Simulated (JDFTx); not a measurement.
# BeSe under changes of volume

One of the cells (16.290 Å³/atom); the others are scaled copies at fixed shape and fractional positions:

```xyz
2
Lattice="0.0000 2.5350 2.5350 2.5350 0.0000 2.5350 2.5350 2.5350 0.0000" Properties=species:S:1:pos:R:3 pbc="T T T"
Se    3.8025    3.8025    3.8025
Be    0.0000    0.0000    0.0000
```

- Program: JDFTx 1.7.0 (patched build)
- Functional: PBEsol
- Potentials or basis: PseudoDojo-SR-PBEsol-0.4.1-standard with smoothed tails
- Cutoff: 1197 eV
- Density cutoff: 9578 eV
- k mesh: 9 × 9 × 9
- Occupations: fermi-dirac, width 0.05 eV
- Spin: no spin polarisation

| volume (Å³/atom) | energy over the lowest point (meV/atom) | pressure (GPa) | gap on the mesh (eV) |
| --- | --- | --- | --- |
| 15.313 | ? | ? | ? |
| 15.639 | 25.61 | 7.0 | 2.38 |
| 15.965 | 13.44 | 4.9 | 2.43 |
| 16.290 | 5.36 | 3.0 | 2.48 |
| 16.616 | 0.99 | 1.3 | 2.52 |
| 16.942 | 0.00 | -0.3 | 2.56 |
| 17.268 | 2.08 | -1.7 | 2.60 |

Question: What does the run at 15.313 Å³/atom give?

Answer: Energy over the lowest point 42.27 meV/atom; pressure 9.4 GPa; gap on the mesh 2.33 eV.

Worked out: A Birch-Murnaghan fit of order 3 (a polynomial in V^(-2/3)) to the other rows has its minimum at 16.88 Å³/atom with B0 = V·E''(V) = 80 GPa and B' = 3.9. It gives 42.30 meV/atom at 15.313 Å³/atom, against the run's 42.27, and -dE/dV = 9.4 GPa, against 9.4. A straight line through the other rows of the gap, of slope 2.21 eV per unit of ln V, extrapolates to 2.34 eV, against the run's 2.33.

Energies are extrapolated to zero smearing.

Caveats: an odd mesh through Γ misses points on the zone boundary, where band edges often lie. Spin-orbit coupling on Se is left out.

Run times: 7 timed runs behind this (PBEsol equation of state; inputs of 2 atoms) took 50 to 87 s of wall time each (median 80 s), on one thread of AMD EPYC 7R43 (Zen 3). Launch command: `jdftx -c 1 -i BeSe.in -o BeSe.out`. The hosts were shared with other jobs, which can slow a run.
